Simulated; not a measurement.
## ZnSe (Stilleite): the effect of functional

ZnSe (Stilleite):

```
Se Zn
1.0
     0.00000    2.88938    2.88938
     2.88938    0.00000    2.88938
     2.88938    2.88938    0.00000
Se Zn
1 1
Direct
  0.75000 0.75000 0.75000
  0.00000 0.00000 0.00000
```

The cell isn't the ideal one: volume scaled by 1.06.

Alike in all runs:

* Program: an electronic-structure code
* Task: single point
* Potentials or basis: all-electron LAPW, scalar-relativistic
* Cutoff: 296 eV (chosen from the basis error)
* Basis error allowed: 0.001 eV/atom
* k mesh: 8 × 8 × 8
* Occupations: fermi-dirac, width 0.05 eV
* Spin: no spin polarisation

Task: One run gave: gap on the mesh 1.63 eV; pressure -3.4 GPa. Which functional did it use?
A. PBEsol
B. r2SCAN
C. LDA

Result: B.

```csv
functional,gap on the mesh (eV),pressure (GPa)
LDA,0.81,-6.2
PBEsol,0.95,-4.2
r2SCAN,1.63,-3.4
```

Cost: 3 timed runs behind this (inputs of 2 atoms) needed 25 to 30 s of wall time each, on one thread of Intel Xeon at 2.5 GHz (Skylake/Cascade Lake). The hosts were shared, and the program was a development build.
